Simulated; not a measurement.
Crystal: YbSe.

```
Yb Se
1.0
     0.00000    2.93350    2.93350
     2.93350    0.00000    2.93350
     2.93350    2.93350    0.00000
Yb Se
1 1
Cartesian
  0.0000 0.0000 0.0000
  2.9335 2.9335 2.9335
```

Program: an electronic-structure code. Alike in all runs: potentials or basis built-in PAW; spin collinear, ferromagnetic start; cell as given; k mesh 8 × 8 × 8; cutoff (eV) 420; smearing fermi-dirac 0.05 eV.

Problem. Order these runs on this cell by their band gap on the k mesh, lowest first.
A. level PBEsol+U; U Yb f U = 5 eV; hubbard projectors ortho-atomic (the default); double counting fll (the default)
B. level PBEsol+U; U Yb f U = 8 eV; hubbard projectors ortho-atomic (the default); double counting fll (the default)
C. level LDA; points for each segment of the path 14
D. level PBEsol+U; U Yb f U = 6 eV; hubbard projectors ortho-atomic (the default); double counting fll (the default)
E. level PBEsol+U; U Yb f U = 4 eV; hubbard projectors ortho-atomic (the default); double counting fll (the default)

Solution. C (metal), E (0.36 eV), A (0.62 eV), D (0.84 eV), B (1.16 eV).

Caveats: spin-orbit coupling is left out, which moves the levels of the heavy elements; the magnetic or orbital state may not be the lowest (some runs); without U or exact exchange the f levels are misplaced, which can close gaps and shift moments and volumes (some runs).

A k mesh can miss the band edges.

Not every run made on this cell is shown here.

Cost: 5 timed runs behind this (inputs of 2 atoms) took 9.8 to 46 s of wall time each (median 32 s), on 2 threads of Arm Neoverse V2 or Intel Xeon Platinum 8375C (Ice Lake). Among them: LDA band structure, 9.8 s. Launch command: `dft run input.yaml --threads 2 --pin off --max-ram 5632MiB --backend cpu --events-out ev --progress --plain --runs-dir out`. The hosts were shared, so the times are rough. The program was a development build.
